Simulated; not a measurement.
**ThAs: one cell under several functionals**

How much do pressure and electronic structure of ThAs hang on the functional? The cell is held and solved under LDA, PBEsol, r²SCAN. Some runs scale the volume too.

Computed with an electronic-structure code (DFT, scalar-relativistic, functionals as named in each step, unless a step's input says otherwise).

### 1 The structure to begin with

It takes space group Fm-3m (No. 225, cubic). The conventional cell has a = 6.014 Å, b = 6.014 Å, c = 6.014 Å, α = 90.00°, β = 90.00°, γ = 90.00°. Th (site symmetry m-3m) is surrounded by 6 As at 3.01 Å. Around As (site symmetry m-3m) lie 6 Th at 3.01 Å.

As a file:

```
CELL_PARAMETERS angstrom
0.00000 3.00685 3.00685
3.00685 0.00000 3.00685
3.00685 3.00685 0.00000
ATOMIC_POSITIONS crystal
Th 0.50000 0.50000 0.50000
As 0.00000 0.00000 0.00000
```

Atoms are numbered in the order of the input: Th1, As2.

### 2 LDA, LAPW

The input, input.yaml:

```yaml
crystal:
  lattice:
    - [0.0, 3.0068523739, 3.0068523739]
    - [3.0068523739, 0.0, 3.0068523739]
    - [3.0068523739, 3.0068523739, 0.0]
  atoms:
    - { symbol: Th, position: [0.5, 0.5, 0.5] }
    - { symbol: As, position: [0.0, 0.0, 0.0] }
kpoints:
  mp_grid: { grid: [10, 10, 10] }
  band_path:
    path:
      - [0.0, 0.0, 0.0]
      - [0.5, 0.0, 0.5]
      - [0.625, 0.25, 0.625]
      - [0.375, 0.375, 0.75]
      - [0.0, 0.0, 0.0]
      - [0.5, 0.5, 0.5]
      - [0.5, 0.25, 0.75]
      - [0.5, 0.0, 0.5]
    npoints: 5
scf:
  occupations: { method: fermi_dirac, width: 0.08 }
hamiltonian:
  xc: lda
  pseudopotentials: { kind: all_electron, lapw: { basis_error: 0.00025 } }
output:
  forces: true
  stress: true
  eigenvalues: true
```

The program printed, shortened:

```text
LAPW: plane waves up to 7.597 Å⁻¹, error target 2.5e-4 eV per atom; small_component_spin mean_spin; As in spheres of 1.477 Å, 23 of its electrons in bands, Dirac shells []; Th in spheres of 1.530 Å, 44 of its electrons in bands, Dirac shells []
[...]
Pseudopotentials: kind: all_electron
Pseudopotential: Th, LAPW, valence charge 44, Koelling and Harmon's equation, gaussian nucleus
Pseudopotential: As, LAPW, valence charge 23, Koelling and Harmon's equation, gaussian nucleus
Functional definition: SPW92
[...]
Crystal: 2 atoms, lattice volume = 54.371 Å³
Basis set: ecut = 219.8945320844293 eV, 411 PW (Γ), exchange–correlation at level 2
Bands: 41, of which v1, the nominal top of the filled ones, is band 34 counted from 1 (33 counted from 0)
Symmetry: 48 space group operations
Space group: Fm-3m (ITA 225), of the structure as read, at distance tolerance 3.8e-5 Å
k-points: 47 of 1000
[...]
SCF iter   1: F=—  HF=-780386.286652 eV  |F-HF|=—  |Δ(HF+E_count)|=         —  Δρ=2.30e-2  dr2=6.06e-1  ethr=9.04e-4  ⟨swp⟩=2.0  Hψ=11705  notcnv=0
[...]
the basis was enlarged: its passes take 108.8 KiB over the memory plan, 1 of 1 planned eigensolver slots
[...]
SCF iter  10: F=-780386.092880 eV  HF=-780386.092880 eV  |F-HF|=7.49e-8  |Δ(HF+E_count)|=   7.45e-9  Δρ=8.36e-6  dr2=8.90e-8  ethr=3.44e-10  ⟨swp⟩=2.0  Hψ=5841  notcnv=0
[...]
NSCF: frozen V_eff on 36 k-points
SCF converged after 10 iterations
Free energy (F): -780386.092880 eV
[...]
E sigma→0 (E₀):  -780386.078399 eV
Entropy (-TS):   -0.028962 eV (-14.481 meV/atom)
Fermi energy:    16.787834 eV
[...]
--- Forces (eV/Å), atoms counted from 1 ---
  atom   1  Th    -0.00000000     0.00000000     0.00000000
  atom   2  As     0.00000000     0.00000000     0.00000000
[...]
--- Stress (GPa, compression-positive) ---
       -5.105067       0.000000      -0.000000
        0.000000      -5.105067       0.000000
       -0.000000       0.000000      -5.105067
  P = ⅓ Tr σ = -5.1051 GPa (-51.051 kbar)
--- Band table (eV; the first three rows and the last of 47) ---
[...]
```

Wall time 25 s (1 thread, shared host).

Result: pressure -5.11 GPa; no gap.

### 3 LDA, PAW

Changes to input.yaml since step 2:

```diff
@@ -25,3 +25,3 @@
   xc: lda
-  pseudopotentials: { kind: all_electron, lapw: { basis_error: 0.00025 } }
+  pseudopotentials: { kind: paw }
 output:
@@ -30 +30,2 @@
   eigenvalues: true
+  efg: { contact_densities: true }
```

The program printed, shortened:

```text
Th: output.efg is read without spin–orbit coupling, which moves field gradients at and beside such atoms by some per cent and up to a factor of two; PAW files take it under magnetization.noncollinear and magnetization.spin_orbit
[...]
Pseudopotentials: kind: paw
Pseudopotential: Th, paw, valence charge 12, recommended cutoff 420 eV (normal)
Pseudopotential: As, paw, valence charge 15, recommended cutoff 420 eV (normal)
Functional definition: SPW92
[...]
Crystal: 2 atoms, lattice volume = 54.371 Å³
Basis set: ecut = 420 eV, 1067 PW (Γ)
Bands: 18, of which v1, the nominal top of the filled ones, is band 14 counted from 1 (13 counted from 0)
Symmetry: 48 space group operations
Space group: Fm-3m (ITA 225), of the structure as read, at distance tolerance 3.8e-5 Å
k-points: 47 of 1000
[...]
  atom   1  Th     0.00000000     0.00000000     0.00000000
  atom   2  As    -0.00000000     0.00000000     0.00000000
[...]
--- Stress (GPa, compression-positive) ---
       -5.152275      -0.000000      -0.000000
        0.000000      -5.152275      -0.000000
        0.000000      -0.000000      -5.152275
  P = ⅓ Tr σ = -5.1523 GPa (-51.523 kbar)
--- PAW observables at the nuclei: V_zz in 10²¹ V/m², potentials from the cell's mean, atoms counted from 1 ---
  atom   1  Th V_zz =    -0.000000   η = 0.0000   by run symmetry: forbidden
            electrostatic potential = -20418.231183 V   contact ρ = 30952355.594152 e/Å³
  atom   2  As V_zz =    +0.000000   η = 0.0000   by run symmetry: forbidden
            electrostatic potential = -4522.185870 V   contact ρ = 234345.166288 e/Å³
--- Band table (eV; the first three rows and the last of 47) ---
  k-point 0: bands = ["-26.6900", "-21.9490", "-21.9490", "-21.9300", "-21.9300", "-21.9300", "-4.3186", "-4.3186", "-4.3186", "1.7129", "11.7666", "11.7666", "11.7666", "13.4670", "13.4670", "13.4670", "14.3543", "14.6121"]
[...]
```

Run time: 5.5 s. Hardware: 1 thread, shared host.

In short: pressure -5.15 GPa; no gap.

### 4 PBEsol, LAPW

Changes to input.yaml since step 3:

```diff
@@ -24,4 +24,4 @@
 hamiltonian:
-  xc: lda
-  pseudopotentials: { kind: paw }
+  xc: pbesol
+  pseudopotentials: { kind: all_electron, lapw: { basis_error: 0.00025 } }
 output:
@@ -30,2 +30 @@
   eigenvalues: true
-  efg: { contact_densities: true }
```

The program printed, shortened:

```text
LAPW: plane waves up to 7.598 Å⁻¹, error target 2.5e-4 eV per atom; small_component_spin mean_spin; As in spheres of 1.477 Å, 23 of its electrons in bands, Dirac shells []; Th in spheres of 1.530 Å, 44 of its electrons in bands, Dirac shells []
[...]
Pseudopotentials: kind: all_electron
Pseudopotential: Th, LAPW, valence charge 44, Koelling and Harmon's equation, gaussian nucleus
Pseudopotential: As, LAPW, valence charge 23, Koelling and Harmon's equation, gaussian nucleus
Functional definition: PBEsol
[...]
Crystal: 2 atoms, lattice volume = 54.371 Å³
Basis set: ecut = 219.95927787485618 eV, 411 PW (Γ), exchange–correlation at level 2
Bands: 41, of which v1, the nominal top of the filled ones, is band 34 counted from 1 (33 counted from 0)
Symmetry: 48 space group operations
Space group: Fm-3m (ITA 225), of the structure as read, at distance tolerance 3.8e-5 Å
k-points: 47 of 1000
[...]
the basis was enlarged: its passes take 179.0 KiB over the memory plan, 1 of 1 planned eigensolver slots
[...]
SCF iter  10: F=-780608.886962 eV  HF=-780608.886962 eV  |F-HF|=5.13e-8  |Δ(HF+E_count)|=   5.70e-9  Δρ=7.71e-6  dr2=7.73e-8  ethr=4.75e-10  ⟨swp⟩=2.0  Hψ=5841  notcnv=0
[...]
NSCF: frozen V_eff on 36 k-points
SCF converged after 10 iterations
Free energy (F): -780608.886962 eV
[...]
E sigma→0 (E₀):  -780608.872641 eV
Entropy (-TS):   -0.028642 eV (-14.321 meV/atom)
Fermi energy:    16.915213 eV
[...]
--- Forces (eV/Å), atoms counted from 1 ---
  atom   1  Th    -0.00000000     0.00000000    -0.00000000
  atom   2  As    -0.00000000     0.00000000    -0.00000000
[...]
--- Stress (GPa, compression-positive) ---
       -3.413044      -0.000000      -0.000000
       -0.000000      -3.413044       0.000000
       -0.000000       0.000000      -3.413044
  P = ⅓ Tr σ = -3.4130 GPa (-34.130 kbar)
--- Band table (eV; the first three rows and the last of 47) ---
[...]
```

It took 26 s on 1 thread, shared host.

Read from it: pressure -3.41 GPa; no gap.

### 5 PBEsol, PAW

Changes to input.yaml since step 4:

```diff
@@ -25,3 +25,3 @@
   xc: pbesol
-  pseudopotentials: { kind: all_electron, lapw: { basis_error: 0.00025 } }
+  pseudopotentials: { kind: paw }
 output:
@@ -30 +30,2 @@
   eigenvalues: true
+  efg: { contact_densities: true }
```

The program printed, shortened:

```text
Th: output.efg is read without spin–orbit coupling, which moves field gradients at and beside such atoms by some per cent and up to a factor of two; PAW files take it under magnetization.noncollinear and magnetization.spin_orbit
[...]
Pseudopotentials: kind: paw
Pseudopotential: Th, paw, valence charge 12, recommended cutoff 420 eV (normal)
Pseudopotential: As, paw, valence charge 15, recommended cutoff 420 eV (normal)
Functional definition: PBEsol
[...]
Crystal: 2 atoms, lattice volume = 54.371 Å³
Basis set: ecut = 420 eV, 1067 PW (Γ), exchange–correlation on 60×60×60 points (8 copies of the dense FFT grid, shifted against one another)
Bands: 18, of which v1, the nominal top of the filled ones, is band 14 counted from 1 (13 counted from 0)
Symmetry: 48 space group operations
Space group: Fm-3m (ITA 225), of the structure as read, at distance tolerance 3.8e-5 Å
k-points: 47 of 1000
[...]
  atom   1  Th     0.00000000     0.00000000    -0.00000000
  atom   2  As    -0.00000000     0.00000000     0.00000000
[...]
--- Stress (GPa, compression-positive) ---
       -3.459530      -0.000000      -0.000000
        0.000000      -3.459530       0.000000
        0.000000       0.000000      -3.459530
  P = ⅓ Tr σ = -3.4595 GPa (-34.595 kbar)
--- PAW observables at the nuclei: V_zz in 10²¹ V/m², potentials from the cell's mean, atoms counted from 1 ---
  atom   1  Th V_zz =    +0.000000   η = 0.0000   by run symmetry: forbidden
            electrostatic potential = -20417.982558 V   contact ρ = 31035241.295717 e/Å³
  atom   2  As V_zz =    +0.000000   η = 0.0000   by run symmetry: forbidden
            electrostatic potential = -4522.039140 V   contact ρ = 235047.412103 e/Å³
--- Band table (eV; the first three rows and the last of 47) ---
  k-point 0: bands = ["-26.4507", "-21.7267", "-21.7267", "-21.7081", "-21.7081", "-21.7081", "-4.1518", "-4.1518", "-4.1518", "1.8797", "11.9048", "11.9048", "11.9048", "13.5916", "13.5916", "13.5916", "14.5070", "14.7287"]
[...]
```

Run time: 5.7 s. Hardware: 1 thread, shared host.

This run gives: pressure -3.46 GPa; no gap.

### 6 r²SCAN, LAPW

Changes to input.yaml since step 5:

```diff
@@ -24,4 +24,4 @@
 hamiltonian:
-  xc: pbesol
-  pseudopotentials: { kind: paw }
+  xc: r2scan
+  pseudopotentials: { kind: all_electron, lapw: { basis_error: 0.00025 } }
 output:
@@ -30,2 +30 @@
   eigenvalues: true
-  efg: { contact_densities: true }
```

The program printed, shortened:

```text
LAPW: plane waves up to 7.598 Å⁻¹, error target 2.5e-4 eV per atom; small_component_spin mean_spin; As in spheres of 1.476 Å, 23 of its electrons in bands, Dirac shells []; Th in spheres of 1.530 Å, 44 of its electrons in bands, Dirac shells []
[...]
Pseudopotentials: kind: all_electron
Pseudopotential: Th, LAPW, valence charge 44, Koelling and Harmon's equation, gaussian nucleus
Pseudopotential: As, LAPW, valence charge 23, Koelling and Harmon's equation, gaussian nucleus
Functional definition: r2SCAN
[...]
Crystal: 2 atoms, lattice volume = 54.371 Å³
Basis set: ecut = 219.94378008449812 eV, 411 PW (Γ), exchange–correlation at level 3
Bands: 41, of which v1, the nominal top of the filled ones, is band 34 counted from 1 (33 counted from 0)
Symmetry: 48 space group operations
Space group: Fm-3m (ITA 225), of the structure as read, at distance tolerance 3.8e-5 Å
k-points: 47 of 1000
[...]
the basis was enlarged: its passes take 2.1 MiB over the memory plan, 1 of 1 planned eigensolver slots
[...]
SCF iter   4: F=-780927.929119 eV  HF=-780927.929119 eV  |F-HF|=2.21e-9  |Δ(HF+E_count)|=   2.79e-9  Δρ=5.25e-7  dr2=1.43e-10  dr2_τ=3.63e-9  ethr=8.92e-12 (applied; sched 1.00e-12)  ⟨swp⟩=3.0  Hψ=5975  notcnv=0
[...]
the run goes on from the SCF that solved its state again
NSCF: frozen V_eff on 36 k-points
SCF converged after 15 iterations
Free energy (F): -780927.929119 eV
[...]
E sigma→0 (E₀):  -780927.915533 eV
Entropy (-TS):   -0.027172 eV (-13.586 meV/atom)
Fermi energy:    17.276586 eV
[...]
--- Forces (eV/Å), atoms counted from 1 ---
  atom   1  Th     0.00000000     0.00000000     0.00000000
  atom   2  As    -0.00000000     0.00000000     0.00000000
[...]
--- Stress (GPa, compression-positive) ---
       -0.025501       0.000000       0.000000
        0.000000      -0.025501       0.000000
        0.000000       0.000000      -0.025501
  P = ⅓ Tr σ = -0.0255 GPa (-0.255 kbar)
--- Band table (eV; the first three rows and the last of 47) ---
[...]
```

Run time: 62 s. Hardware: 1 thread, shared host.

In short: pressure -0.03 GPa; no gap.

### 7 r²SCAN, PAW

Changes to input.yaml since step 6:

```diff
@@ -25,3 +25,3 @@
   xc: r2scan
-  pseudopotentials: { kind: all_electron, lapw: { basis_error: 0.00025 } }
+  pseudopotentials: { kind: paw }
 output:
@@ -30 +30,2 @@
   eigenvalues: true
+  efg: { contact_densities: true }
```

The program printed, shortened:

```text
Th: output.efg is read without spin–orbit coupling, which moves field gradients at and beside such atoms by some per cent and up to a factor of two; PAW files take it under magnetization.noncollinear and magnetization.spin_orbit
[...]
Pseudopotentials: kind: paw
Pseudopotential: Th, paw, valence charge 12, recommended cutoff 500 eV (meta_gga)
Pseudopotential: As, paw, valence charge 15, recommended cutoff 500 eV (meta_gga)
Functional definition: r2SCAN
[...]
Crystal: 2 atoms, lattice volume = 54.371 Å³
Basis set: ecut = 500 eV, 1411 PW (Γ), exchange–correlation on 128×128×128 points (64 copies of the dense FFT grid, shifted against one another)
Bands: 18, of which v1, the nominal top of the filled ones, is band 14 counted from 1 (13 counted from 0)
Symmetry: 48 space group operations
Space group: Fm-3m (ITA 225), of the structure as read, at distance tolerance 3.8e-5 Å
[...]
  atom   1  Th     0.00000000    -0.00000000     0.00000000
  atom   2  As    -0.00000000     0.00000000    -0.00000000
[...]
--- Stress (GPa, compression-positive) ---
       -0.055946      -0.000000       0.000000
       -0.000000      -0.055946       0.000000
        0.000000      -0.000000      -0.055946
  P = ⅓ Tr σ = -0.0559 GPa (-0.559 kbar)
--- PAW observables at the nuclei: V_zz in 10²¹ V/m², potentials from the cell's mean, atoms counted from 1 ---
  atom   1  Th V_zz =    +0.000000   η = 0.0000   by run symmetry: forbidden
            electrostatic potential = -20417.201517 V   contact ρ = 31061835.438600 e/Å³
  atom   2  As V_zz =    +0.000000   η = 0.0000   by run symmetry: forbidden
            electrostatic potential = -4522.961912 V   contact ρ = 235284.988350 e/Å³
--- Band table (eV; the first three rows and the last of 47) ---
  k-point 0: bands = ["-27.3899", "-22.2225", "-22.2225", "-22.2039", "-22.2039", "-22.2039", "-4.7358", "-4.7358", "-4.7358", "1.5345", "11.9217", "11.9217", "11.9217", "13.9735", "13.9735", "13.9735", "14.9674", "15.0513"]
[...]
```

It took 12 s on 1 thread, shared host.

Result: pressure -0.06 GPa; no gap.

### 8 r²SCAN, LAPW, volume × 0.96

The input, input.yaml:

```yaml
crystal:
  lattice:
    - [0.0, 2.9662142521, 2.9662142521]
    - [2.9662142521, 0.0, 2.9662142521]
    - [2.9662142521, 2.9662142521, 0.0]
  atoms:
    - { symbol: Th, position: [0.5, 0.5, 0.5] }
    - { symbol: As, position: [0.0, 0.0, 0.0] }
kpoints:
  mp_grid: { grid: [10, 10, 10] }
scf:
  occupations: { method: fermi_dirac, width: 0.08 }
hamiltonian:
  xc: r2scan
  pseudopotentials: { kind: all_electron, lapw: { basis_error: 0.00025 } }
output:
  forces: true
  stress: true
  eigenvalues: true
```

The program printed, shortened:

```text
LAPW: plane waves up to 7.742 Å⁻¹, error target 2.5e-4 eV per atom; small_component_spin mean_spin; As in spheres of 1.456 Å, 23 of its electrons in bands, Dirac shells []; Th in spheres of 1.510 Å, 44 of its electrons in bands, Dirac shells []
[...]
Pseudopotentials: kind: all_electron
Pseudopotential: Th, LAPW, valence charge 44, Koelling and Harmon's equation, gaussian nucleus
Pseudopotential: As, LAPW, valence charge 23, Koelling and Harmon's equation, gaussian nucleus
Functional definition: r2SCAN
[...]
Crystal: 2 atoms, lattice volume = 52.196 Å³
Basis set: ecut = 228.3470245777536 eV, 411 PW (Γ), exchange–correlation at level 3
Bands: 41, of which v1, the nominal top of the filled ones, is band 34 counted from 1 (33 counted from 0)
Symmetry: 48 space group operations
Space group: Fm-3m (ITA 225), of the structure as read, at distance tolerance 3.7e-5 Å
k-points: 47 of 1000
[...]
the basis was enlarged: its passes take 4.6 MiB over the memory plan, 1 of 1 planned eigensolver slots
[...]
SCF iter   3: F=-780927.898912 eV  HF=-780927.898912 eV  |F-HF|=3.14e-9  |Δ(HF+E_count)|=   1.68e-8  Δρ=1.05e-6  dr2=5.60e-10  dr2_τ=8.24e-8  ethr=1.57e-11  ⟨swp⟩=3.0  Hψ=6218  notcnv=0
[...]
the run goes on from the SCF that solved its state again
SCF converged after 14 iterations
Free energy (F): -780927.898912 eV
[...]
E sigma→0 (E₀):  -780927.885934 eV
Entropy (-TS):   -0.025956 eV (-12.978 meV/atom)
Fermi energy:    18.034218 eV
[...]
--- Forces (eV/Å), atoms counted from 1 ---
  atom   1  Th     0.00000000    -0.00000000     0.00000000
  atom   2  As    -0.00000000    -0.00000000    -0.00000000
[...]
--- Stress (GPa, compression-positive) ---
        4.642520      -0.000000      -0.000000
       -0.000000       4.642520       0.000000
       -0.000000       0.000000       4.642520
  P = ⅓ Tr σ = 4.6425 GPa (46.425 kbar)
--- Band table (eV; the first three rows and the last of 47) ---
[...]
```

Wall time 58 s (1 thread, shared host).

Result: pressure 4.64 GPa; no gap.

### 9 r²SCAN, PAW, volume × 0.96

Changes to input.yaml since step 8:

```diff
@@ -14,3 +14,3 @@
   xc: r2scan
-  pseudopotentials: { kind: all_electron, lapw: { basis_error: 0.00025 } }
+  pseudopotentials: { kind: paw }
 output:
@@ -19 +19,2 @@
   eigenvalues: true
+  efg: { contact_densities: true }
```

The program printed, shortened:

```text
Th: output.efg is read without spin–orbit coupling, which moves field gradients at and beside such atoms by some per cent and up to a factor of two; PAW files take it under magnetization.noncollinear and magnetization.spin_orbit
[...]
Pseudopotentials: kind: paw
Pseudopotential: Th, paw, valence charge 12, recommended cutoff 500 eV (meta_gga)
Pseudopotential: As, paw, valence charge 15, recommended cutoff 500 eV (meta_gga)
Functional definition: r2SCAN
[...]
Crystal: 2 atoms, lattice volume = 52.196 Å³
Basis set: ecut = 500 eV, 1363 PW (Γ), exchange–correlation on 128×128×128 points (64 copies of the dense FFT grid, shifted against one another)
Bands: 18, of which v1, the nominal top of the filled ones, is band 14 counted from 1 (13 counted from 0)
Symmetry: 48 space group operations
Space group: Fm-3m (ITA 225), of the structure as read, at distance tolerance 3.7e-5 Å
[...]
  atom   1  Th     0.00000000    -0.00000000     0.00000000
  atom   2  As    -0.00000000     0.00000000     0.00000000
[...]
--- Stress (GPa, compression-positive) ---
        4.610395      -0.000000       0.000000
        0.000000       4.610395      -0.000000
       -0.000000      -0.000000       4.610395
  P = ⅓ Tr σ = 4.6104 GPa (46.104 kbar)
--- PAW observables at the nuclei: V_zz in 10²¹ V/m², potentials from the cell's mean, atoms counted from 1 ---
  atom   1  Th V_zz =    -0.000000   η = 0.0000   by run symmetry: forbidden
            electrostatic potential = -20418.233178 V   contact ρ = 31061844.956818 e/Å³
  atom   2  As V_zz =    +0.000000   η = 0.0000   by run symmetry: forbidden
            electrostatic potential = -4523.788946 V   contact ρ = 235285.213193 e/Å³
--- Band table (eV; the first three rows and the last of 47) ---
  k-point 0: bands = ["-26.5989", "-21.5781", "-21.5781", "-21.5575", "-21.5575", "-21.5575", "-3.9576", "-3.9576", "-3.9576", "2.0408", "12.5324", "12.5324", "12.5324", "14.5883", "14.5883", "14.5883", "15.6445", "15.7415"]
[...]
```

Run time: 9.5 s. Hardware: 1 thread, shared host.

In short: pressure 4.61 GPa; no gap.

### 10 Functionals side by side

```
                        run  pressure (GPa)  SCF cycles, all passes
                  LDA, LAPW           -5.11                      10
                   LDA, PAW           -5.15                       7
               PBEsol, LAPW           -3.41                      10
                PBEsol, PAW           -3.46                       6
               r²SCAN, LAPW           -0.03                      15
                r²SCAN, PAW           -0.06                       8
r²SCAN, LAPW, volume × 0.96            4.64                      14
 r²SCAN, PAW, volume × 0.96            4.61                       8
```

### 11 Outcome

| quantity | value |
| --- | --- |
| pressure, LDA (LAPW) | -5.11 GPa |
| pressure, PBEsol (LAPW) | -3.41 GPa |
| pressure, r²SCAN (LAPW) | -0.03 GPa |
| pressure, r²SCAN, LAPW, volume × 0.96 | 4.64 GPa |

What this shows: At the same cell the pressure rises in the order LDA (-5.1 GPa) < PBEsol (-3.4 GPa) < r²SCAN (0.0 GPa) (LAPW): the lower it is, the smaller the cell that the functional wants. A straight line through the two r²SCAN volumes puts zero pressure near 27.18 Å³/atom. Over the pairs set side by side here (LDA, PBEsol, r²SCAN, r²SCAN), PAW stays within 0.05 GPa of LAPW. Spin-orbit coupling is left out, though the cell holds Th; in elements this heavy it can shift bands and gaps by tenths of an eV.
